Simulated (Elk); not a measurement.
**RbBr in Elk: the effect of functional**

The system is RbBr.

```
Rb Br
1.0
     0.00000    3.42700    3.42700
     3.42700    0.00000    3.42700
     3.42700    3.42700    0.00000
Rb Br
1 1
Direct
  0.00000 0.00000 0.00000
  0.50000 0.50000 0.50000
```

Alike in all runs:

```yaml
Program: Elk 11.2.3 (patched build)
Task: band structure
Potentials_or_basis: APW+lo
rgkmax: 8
k_mesh: 7 × 7 × 7
Occupations: fermi-dirac, width 0.05 eV
Spin: no spin polarisation
```

| functional | gap on the mesh (eV) |
| --- | --- |
| PBEsol | 4.23 |
| LDA | 3.95 |
| TB-mBJ | ? |

Question: What does the run with functional TB-mBJ give?

Answer: gap on the mesh 6.83 eV.

Caveats: this is a model potential without an energy functional, so only levels have meaning (some runs).

Timing: 3 timed runs behind this (inputs of 2 atoms) took 8.9 to 48 s of wall time each, on 4 threads of Arm Neoverse V1. The hosts were shared, so the times are rough.
